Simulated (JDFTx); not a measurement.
**BeSe under changes of volume**

One of the cells (16.290 Å³/atom); the others are scaled copies at fixed shape and fractional positions:

```xyz
2
Lattice="0.0000 2.5350 2.5350 2.5350 0.0000 2.5350 2.5350 2.5350 0.0000" Properties=species:S:1:pos:R:3 pbc="T T T"
Se    3.8025    3.8025    3.8025
Be    0.0000    0.0000    0.0000
```

| Property | Result |
| --- | --- |
| Program | JDFTx 1.7.0 (patched build) |
| Functional | PBEsol |
| Potentials or basis | PseudoDojo-SR-PBEsol-0.4.1-standard with smoothed tails |
| Cutoff | 1197 eV |
| Density cutoff | 9578 eV |
| k mesh | 9 × 9 × 9 |
| Occupations | fermi-dirac, width 0.05 eV |
| Spin | no spin polarisation |

| volume (Å³/atom) | energy over the lowest point (meV/atom) | pressure (GPa) | gap on the mesh (eV) |
| --- | --- | --- | --- |
| 15.313 | 42.27 | 9.4 | 2.33 |
| 15.639 | 25.61 | 7.0 | 2.38 |
| 15.965 | 13.44 | 4.9 | 2.43 |
| 16.290 | 5.36 | 3.0 | 2.48 |
| 16.616 | 0.99 | 1.3 | 2.52 |
| 16.942 | 0.00 | -0.3 | 2.56 |
| 17.268 | ? | ? | ? |

What does the run at 17.268 Å³/atom give?

Energy over the lowest point 2.08 meV/atom; pressure -1.7 GPa; gap on the mesh 2.60 eV.

Worked out: A Birch-Murnaghan fit of order 3 (a polynomial in V^(-2/3)) to the other rows has its minimum at 16.88 Å³/atom with B0 = V·E''(V) = 80 GPa and B' = 3.8. It gives 2.11 meV/atom at 17.268 Å³/atom, against the run's 2.08, and -dE/dV = -1.8 GPa, against -1.7. A straight line through the other rows of the gap, of slope 2.29 eV per unit of ln V, extrapolates to 2.61 eV, against the run's 2.60.

Energies are extrapolated to zero smearing.

Caveats: an odd mesh through Γ misses points on the zone boundary, where band edges often lie. Spin-orbit coupling on Se is left out.

Run times: 7 timed runs behind this (PBEsol equation of state; inputs of 2 atoms) needed 50 to 87 s of wall time each (median 80 s), on one thread of AMD EPYC 7R43 (Zen 3). Launch command: `jdftx -c 1 -i BeSe.in -o BeSe.out`. The hosts were shared, so the times are rough.
